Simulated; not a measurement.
NbRu: single point with PBE

Crystal: NbRu.

```
Ru Nb
1.0
     3.18400    0.00000    0.00000
     0.00000    3.18400    0.00000
     0.00000    0.00000    3.18400
Ru Nb
1 1
Direct
  0.50000 0.50000 0.50000
  0.00000 0.00000 0.00000
```

```json
{
 "Program": "unnamed code",
 "Task": "single point",
 "Functional": "PBE",
 "Potentials or basis": "built-in PAW",
 "Cutoff": "420 eV (not typed: the program's choice for these potentials)",
 "k mesh": "8 × 8 × 8",
 "Occupations": "fermi-dirac, width 0.05 eV",
 "Spin": "no spin polarisation"
}
```

| Item | Value |
| --- | --- |
| Pressure | -2.1 GPa |
| Band gap on the k mesh | none (metal or under the smearing width) |

Levels at points of the mesh, in eV from the Fermi level:
| k point | band 12 | band 13 | band 14 | band 15 | band 16 | band 17 |
| --- | --- | --- | --- | --- | --- | --- |
| (0.00, 0.00, 0.00) | -2.27 | -2.27 | -2.27 | 0.81 | 0.81 | 3.34 |
| (0.00, 0.00, -0.50) | -2.31 | -2.19 | -2.19 | -1.28 | -0.26 | -0.26 |
| (0.00, -0.50, -0.50) | -3.90 | -0.25 | 0.09 | 1.04 | 1.04 | 1.31 |
| (-0.50, -0.50, -0.50) | -2.86 | -2.86 | -2.86 | -0.18 | -0.18 | 3.31 |

Run time: 1.2 s on 1 thread of Intel(R) Xeon(R) Platinum 8375C CPU @ 2.90GHz (Ice Lake), on a shared host, peak memory 0.36 GiB.
